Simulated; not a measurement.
Input and command of a calculation (plane waves; scalar-relativistic PAW potentials unless the input names others):

```yaml
crystal:
  lattice:
    - [3.6053521182, 0.0, 0.0]
    - [0.0, 3.6053521182, 0.0]
    - [0.0, 0.0, 3.6053521182]
  atoms:
    - { symbol: Xx, position: [0.0, 0.0, 0.0] }
    - { symbol: Pd, position: [0.5, 0.5, 0.5] }
basis:
  ecutwfc: 420
kpoints:
  mp_grid: { grid: [12, 12, 12] }
hamiltonian:
  xc: pbesol
scf:
  occupations: { method: gaussian, width: 0.1 }
  max_iter: 50
output:
  forces: true
  eigenvalues: true
  stress: true
```

```bash
dft run input.yaml --threads 1 --pin off --max-ram 1331MiB --backend cpu --events-out ev --progress --plain --runs-dir out
```

Question: What is wrong with this input?

Answer: The program refuses it, because of an unknown element (crystal.atoms[0].symbol: "Ca" → "Xx"). With the sound run's settings it is accepted.

Abridged log:
```
Error: YAML parse error: error: line 7 column 17: `Xx` is not an element symbol (H … Og, case-exact)
 --> <input>:7:17
  |
5 |     - [0.0, 0.0, 3.6053521182]
6 |   atoms:
7 |     - { symbol: Xx, position: [0.0, 0.0, 0.0] }
  |                 ^ `Xx` is not an element symbol (H … Og, case-exact)
8 |     - { symbol: Pd, position: [0.5, 0.5, 0.5] }
9 | basis:
  |
```